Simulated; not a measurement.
The system is CuPt.

```xyz
2
Lattice="1.3623 0.7865 4.2445 -1.3623 0.7865 4.2445 0.0000 -1.5730 4.2445" Properties=species:S:1:pos:R:3 pbc="T T T"
Pt    0.0000    0.0000    6.3667
Cu    0.0000    0.0000    0.0000
```

The cell comes from a database or a generator and needn't be the stable form of this composition.

```yaml
Program: an electronic-structure code
Task: single point
Functional: PBEsol
Potentials_or_basis: built-in PAW
Cutoff: "420 eV (not typed: the program's choice for these potentials)"
k_mesh: 11 × 11 × 11
Occupations: fermi-dirac, width 0.05 eV
Spin: no spin polarisation
```

On this cell: pressure -3.9 GPa; largest force under 0.003 eV/Å; band gap on the k mesh none (metal or under the smearing width).

The same run follows on a disturbed copy (atoms moved at random, drawn with an rms of 0.05 Å):

```xyz
2
Lattice="1.3623 0.7865 4.2445 -1.3623 0.7865 4.2445 0.0000 -1.5730 4.2445" Properties=species:S:1:pos:R:3 pbc="T T T"
Pt    0.0001    0.0220    6.3434
Cu    0.0141   -0.0345   -0.0321
```

**Question.** What changes?

**Answer.** The energy (extrapolated to zero smearing) moves by +2.1 meV/atom; pressure -3.8 GPa; largest force 0.159 eV/Å; band gap on the k mesh none (metal or under the smearing width).

Forces in eV/Å, atoms in the order of the input:
```
Pt   0.031 -0.127 -0.089
Cu  -0.031  0.127  0.089
```

Stress tensor (GPa, compression positive):
```
-4.03  0.01  0.04
 0.01 -3.99  0.14
 0.04  0.14 -3.40
```

Caveats: the PAW data sets come from PBE, with cores solved anew for the run's functional, which leaves a small shift of forces and pressure.

Cost: of two timed runs behind this (PBEsol single point; inputs of 2 atoms), the shorter took 4.6 s of wall time and the longer 30 s, on one thread of Intel Xeon at 2.3 GHz. Launch command: `dft run input.yaml --threads 1 --pin off --max-ram 3584MiB --backend cpu --events-out ev --progress --plain --runs-dir out`. The hosts were shared, so the times are rough. The program was a development build.
